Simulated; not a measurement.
Yb: the effect of target pressure

Yb:

```
Yb
1.0
     0.00000    2.74310    2.74310
     2.74310    0.00000    2.74310
     2.74310    2.74310    0.00000
Yb
1
Direct
  0.00000 0.00000 0.00000
```

Alike in all runs:

| Property | Result |
| --- | --- |
| Program | unnamed code |
| Task | relaxation of cell and atoms |
| Functional | PBE |
| Potentials or basis | built-in PAW |
| Cutoff | 420 eV (not typed: the program's choice for these potentials) |
| k mesh | 8 × 8 × 8 |
| Occupations | fermi-dirac, width 0.05 eV |
| Spin | collinear spin, ferromagnetic start |
| Starting moments | [1.0] μB |

Each run relaxes the cell or the atoms first.

Question: One run gave: relaxed volume 19.87 Å³/atom. Which target pressure did it use?
A. 5 GPa
B. 10 GPa
C. 2 GPa
D. 20 GPa
E. 30 GPa

Answer: E.

```csv
target pressure,relaxed volume (Å³/atom)
0 GPa,35.60
2 GPa,32.53
5 GPa,29.52
10 GPa,26.12
20 GPa,22.11
30 GPa,19.87
```

Caveats: the plane-wave basis is chosen anew once the cell has moved, so the energies of steps on either side of that aren't comparable; the starting moments weren't kept; the volume moved by over 15 % (some runs).

Time and hardware: 6 timed runs behind this (PBE cell relaxation) took 12 to 19 s of wall time each (median 14 s), on 2 threads of Arm Neoverse V2. Launch command: `dft run input.yaml --threads 2 --pin off --max-ram 5632MiB --backend cpu --events-out ev --progress --plain --runs-dir out`. The hosts were shared, and the program was a development build.
